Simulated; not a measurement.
# AlFe: the effect of fixed moment

Crystal: AlFe.

```xyz
2
Lattice="2.9100 0.0000 0.0000 0.0000 2.9100 0.0000 0.0000 0.0000 2.9100" Properties=species:S:1:pos:R:3 pbc="T T T"
Fe    1.4550    1.4550    1.4550
Al    0.0000    0.0000    0.0000
```

Alike in all runs:

| Property | Result |
| --- | --- |
| Program | unnamed code |
| Task | single point |
| Functional | PBE |
| Potentials or basis | built-in PAW |
| Cutoff | 420 eV (not typed: the program's choice for these potentials) |
| k mesh | 8 × 8 × 8 |
| Occupations | fermi-dirac, width 0.05 eV |

One run gave: energy over the lowest run 25.6 meV/atom; pressure -6.8 GPa. Which fixed moment did it use?
A. 6
B. 4.5
C. 1.5
D. 2.2
E. 0

E.

```csv
fixed moment,spin,starting moments,energy over the lowest run (meV/atom),pressure (GPa)
0,"collinear spin, program default start",-,25.6,-6.8
0.8,"collinear spin, ferromagnetic start","[0.8, 0.0] μB",0.0,-5.6
1.5,"collinear spin, ferromagnetic start","[1.5, 0.0] μB",61.6,-0.2
2.2,"collinear spin, ferromagnetic start","[2.2, 0.0] μB",138.1,6.9
3,"collinear spin, ferromagnetic start","[3.0, 0.0] μB",451.3,16.6
3.8,"collinear spin, ferromagnetic start","[3.8, 0.0] μB",1061.6,32.4
4.5,"collinear spin, ferromagnetic start","[4.5, 0.0] μB",1763.3,46.1
6,"collinear spin, ferromagnetic start","[6.0, 0.0] μB",4001.7,80.6
```

Caveats: the total moment is fixed, so each spin has its own Fermi level; the thresholds are loose for stress; the pressure on the cell as given is tens of GPa (some runs).

Time and hardware: 8 timed runs behind this (PBE single point; inputs of 2 atoms) needed 0.63 to 1.6 s of wall time each (median 1.2 s), on 2 threads of Arm Neoverse V2. Launch command: `dft run input.yaml --threads 2 --pin off --max-ram 5632MiB --backend cpu --events-out ev --progress --plain --runs-dir out`. The hosts were shared with other jobs. The program was a development build.
